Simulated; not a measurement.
**Cu: the effect of functional**

Crystal: Cu.

```xyz
2
Lattice="2.4824 0.0000 0.0000 -1.2412 2.1498 0.0000 0.0000 0.0000 4.0286" Properties=species:S:1:pos:R:3 pbc="T T T"
Cu    1.2412    0.7166    3.0215
Cu    0.0000    1.4332    1.0072
```

This isn't the form of Cu at room conditions, which is fcc.

The cell isn't the ideal one: volume scaled by 0.94.

Alike in all runs:

| Quantity | Value |
| --- | --- |
| Program | unnamed code |
| Task | single point |
| Potentials or basis | all-electron LAPW, scalar-relativistic |
| Cutoff | 319 eV (chosen from the basis error) |
| Basis error allowed | 0.001 eV/atom |
| k mesh | 12 × 12 × 7 |
| Occupations | fermi-dirac, width 0.05 eV |
| Spin | no spin polarisation |

Question: One run gave: pressure 2.8 GPa. Which functional did it use?
A. PBEsol
B. r2SCAN
C. LDA

Answer: C.

```tsv
functional	pressure (GPa)
LDA	2.8
PBEsol	10.1
r2SCAN	11.9
```

Runs at the PBE level aren't shown here.

Wall time of the runs with 2 atoms in the input: PBEsol single point, 11 s; LDA single point, 11 s; r2SCAN single point, 13 s. They ran on one thread of AMD EPYC 7R43 (Zen 3). The times give a sense of scale, and aren't a controlled comparison. The hosts were shared with other jobs. The program was a development build.
